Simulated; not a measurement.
WN2 (P6_3/mmc) from a database of computed structures, relaxed with r2SCAN, was run in a PAW code under altered settings. All numbers are computed, without spin polarisation but where a row says otherwise.

```
CELL_PARAMETERS angstrom
2.91597 0.00000 0.00000
-1.45799 2.52530 0.00000
0.00000 0.00000 7.74671
ATOMIC_POSITIONS crystal
W 0.33333 0.66667 0.75000
W 0.66667 0.33333 0.25000
N 0.00000 0.00000 0.90951
N 0.00000 0.00000 0.09049
N 0.00000 0.00000 0.40951
N 0.00000 0.00000 0.59049
```

The base run's other keys:
```yaml
kpoints:
  mp_grid: { grid: [6, 6, 2] }
hamiltonian:
  xc: hse06
scf:
  occupations: { method: fixed }
  n_extra_bands: 5
```

It takes 18 iterations with 1117 plane waves at 420 eV and 14 k points, and leaves a mean stress of -5.71 GPa. The gap over this mesh is 2.191 eV. It ran on 4 threads of Intel(R) Xeon(R) Processor @ 2.50GHz (Skylake/Cascade Lake) (shared host).

Outcomes, with energy and stress as changes against the base:
```tsv
setting	outcome	ΔF (meV/atom)	Δ mean stress (GPa)	gap on the mesh (eV)	iterations	wall time
PBE hybrid, exx coeff 0.2, omega 0.2078 1/Å	converged	–	+2.3	2.101	17	30 s
scf.exx.max_outer_iter: 2	converged	0.0	0.0	2.191	20	32 s
basis.ecutwfc: 500	converged	-2.8	0.0	2.191	18	44 s
```
A dash marks a value that wasn't obtained or can't be compared. Stress is positive in compression. The base took 32 s. The base's mesh is coarse for a hybrid, so its own values aren't converged.

- PBE hybrid, exx coeff 0.2, omega 0.2078 1/Å. That is 20 % exact exchange, screened with ω = 0.2078 1/Å, against HSE06's 25 % screened at 0.208 1/Å. The mean stress moves by +2.3 GPa and the gap on the mesh by -0.090 eV (to 2.101). Totals of different functionals aren't comparable.
- basis.ecutwfc: 500. 1445 plane waves in place of 1117. The free energy moves by -2.8 meV an atom, the mean stress by 0.0 GPa and the gap on the mesh by 0.000 eV (to 2.191). The base cutoff was converged to that degree.

Within 1 meV an atom, 0.1 GPa and 0.005 eV of the base stay: scf.exx.max_outer_iter: 2.

Spin-orbit coupling is left out, which matters wherever the heavy atoms make up the band edges.

The program warns that its thresholds are loose for a hybrid's stress.

The meshes of the hybrids are coarse, so their gaps aren't converged to the digits shown.
